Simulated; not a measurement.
A plane-wave DFT run (scalar-relativistic PAW potentials unless the input names others): input and command.

```yaml
crystal:
  lattice:
    - [4.3775072053, -0.0647617329, 0.0888886745]
    - [-2.2448389086, 3.5143699089, -0.0371264251]
    - [0.1492112882, 0.0141844275, 6.5320161903]
  atoms:
    - { symbol: CAx, position: [-0.0380037006, 0.0226546648, 0.029104839] }
    - { symbol: Zn, position: [0.301070798, 0.7170080332, 0.6116275475] }
    - { symbol: Zn, position: [0.7222561258, 0.2822213087, 0.3528719559] }
    - { symbol: As, position: [0.3054419939, 0.6415010752, 0.2647927599] }
    - { symbol: As, position: [0.7092347828, 0.336614918, 0.7416028977] }
basis:
  ecutwfc: 420
kpoints:
  mp_grid: { grid: [6, 6, 4] }
hamiltonian:
  xc: pbe
scf:
  occupations: { method: gaussian, width: 0.03 }
  max_iter: 60
output:
  forces: true
  eigenvalues: true
  stress: true
```

```bash
dft run input.yaml --threads 1 --pin off --max-ram 2560MiB --backend cpu --events-out ev --progress --plain --runs-dir out
```

What is wrong with this input?

The program refuses it, because of an unknown element (crystal.atoms[0].symbol: "Ca" → "CAx"). With the sound run's settings it is accepted.

Abridged log:
```
Error: YAML parse error: error: line 7 column 17: `CAx` is not an element symbol (H … Og, case-exact)
 --> <input>:7:17
  |
5 |     - [0.1492112882, 0.0141844275, 6.5320161903]
6 |   atoms:
7 |     - { symbol: CAx, position: [-0.0380037006, 0.0226546648, 0.029104839] }
  |                 ^ `CAx` is not an element symbol (H … Og, case-exact)
8 |     - { symbol: Zn, position: [0.301070798, 0.7170080332, 0.6116275475] }
9 |     - { symbol: Zn, position: [0.7222561258, 0.2822213087, 0.3528719559] }
  |
```